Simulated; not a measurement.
**TlBr under compression and expansion**

```
Tl Br
1.0
     0.00000    3.34204    3.34204
     3.34204    0.00000    3.34204
     3.34204    3.34204    0.00000
Tl Br
1 1
Direct
  0.00000 0.00000 0.00000
  0.50000 0.50000 0.50000
```

Structure from Materials Project entry mp-568560 (possibly hypothetical), not relaxed further.

No spin–orbit coupling, which matters for the heavy atoms here.

All numbers are computed: DFT, r2SCAN, all-electron LAPW, scalar-relativistic; DFT, r2SCAN, PAW with the program's default frozen-core files, scalar-relativistic.

For LAPW: a Γ-centred 6×6×6 k mesh, Fermi–Dirac smearing of 0.02 eV, basis error target 1 meV/atom, no spin polarisation. PAW takes a cutoff of 500 eV at this cell (files made with PBE, cores remade for this functional). The runs share mesh, smearing and spin set-up. Plane-wave (PAW) pressures include the program's estimate of the Pulay term.

The cell above is scaled evenly, with fractional coordinates and shape held.

```tsv
V/V(cell)	V (Å³/atom)	P, LAPW (GPa)	P, PAW (GPa)	gap on the k mesh, LAPW (eV)
0.9405	35.107	?	?	?
0.9800	36.582	0.42	0.42	2.44
1.0000	37.328	0.00	0.00	2.51
1.0200	38.075	-0.36	-0.36	2.58
1.0600	39.568	-0.97	-0.98	2.70
```

(1) Fill in the row V/V(cell) = 0.9405.

(2) What do Birch–Murnaghan fits to the pressures give?

Results:

(1) P, LAPW (GPa) = 1.39, P, PAW (GPa) = 1.39, gap on the k mesh, LAPW (eV) = 2.27.

(2) LAPW: V0 = 37.34 Å³/atom, B0 = 19 GPa, B0′ = 5.0; PAW: V0 = 37.33 Å³/atom, B0 = 19 GPa, B0′ = 5.0.

Cost: 10 timed runs behind this (inputs of 2 atoms) took 5.8 to 20 s of wall time each (median 7.5 s), on one thread (processor not recorded). The program was a development build.
